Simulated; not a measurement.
**ZrSnTe: convergence with smearing width**

Input of the first run (smearing width 0.3 eV); the others differ in this setting and in those tied to it:

Contents of input.yaml:

```yaml
crystal:
  lattice:
    - [4.09707926, 0.0, 0.0]
    - [0.0, 4.09707926, 0.0]
    - [0.0, 0.0, 8.78583658]
  atoms:
    - { symbol: Te, position: [0.01265, 0.493124, 0.380182] }
    - { symbol: Te, position: [0.503859, 0.000551, 0.621833] }
    - { symbol: Sn, position: [0.500443, 0.503552, -0.000845] }
    - { symbol: Sn, position: [0.011596, 0.004367, 0.002563] }
    - { symbol: Zr, position: [-0.01035, 0.495283, 0.731608] }
    - { symbol: Zr, position: [0.497529, 0.01294, 0.269067] }
hamiltonian:
  xc: r2scan
  pseudopotentials: { kind: paw }
kpoints:
  mp_grid: { grid: [5, 5, 3] }
scf:
  occupations: { method: fermi_dirac, width: 0.3 }
output:
  forces: true
  stress: true
  eigenvalues: true
```

Potentials or basis: built-in PAW.

The run is started by

```sh
$ dft run input.yaml --threads 2 --pin off --max-ram 5632MiB --backend cpu --events-out ev --progress --plain --runs-dir out
```

The cell isn't the ideal one: atoms moved at random, drawn with an rms of 0.05 Å.

The cell comes from a database or a generator and needn't be the stable form of this composition.

Hardware: 2 threads of Arm Neoverse V1, with other jobs on the host.

| smearing width | energy less the tightest run, at zero smearing (meV/atom) | pressure (GPa) | largest force (eV/Å) | SCF cycles | CPU time (s) | peak memory (GiB) |
| --- | --- | --- | --- | --- | --- | --- |
| 0.3 eV | 2.10 | 0.41 | 0.612 | 8 | 78 | 0.78 |
| 0.2 eV | -1.18 | 0.18 | 0.643 | 8 | 74 | 0.76 |
| 0.15 eV | -0.67 | 0.12 | 0.656 | 8 | 73 | 0.76 |
| 0.1 eV | -0.21 | 0.06 | 0.671 | 8 | 73 | 0.75 |
| 0.05 eV | -0.31 | 0.00 | 0.687 | 8 | 73 | 0.75 |
| 0.025 eV | -0.10 | -0.03 | 0.698 | 8 | 74 | 0.75 |
| 0.01 eV | 0.01 | -0.04 | 0.710 | 8 | 74 | 0.75 |
| 0.005 eV | 0.00 | -0.04 | 0.716 | 9 | 75 | 0.75 |

Against the tightest run, the energy stays within 1 meV/atom from 0.15 eV on; the pressure stays within 0.1 GPa from 0.1 eV on. Not settled before the last step: the largest force (to 0.005 eV/Å). Narrower smearing needs a denser k mesh, so at a fixed mesh the narrowest width isn't the most accurate. The tightest run that finished is the yardstick and may itself not be fully converged.

Caveat, for the tightest run too: the PAW data sets come from PBE, with cores solved anew for the run's functional, which leaves a small shift of forces and pressure. The run has no spin-orbit coupling, so splittings on Te are missing.
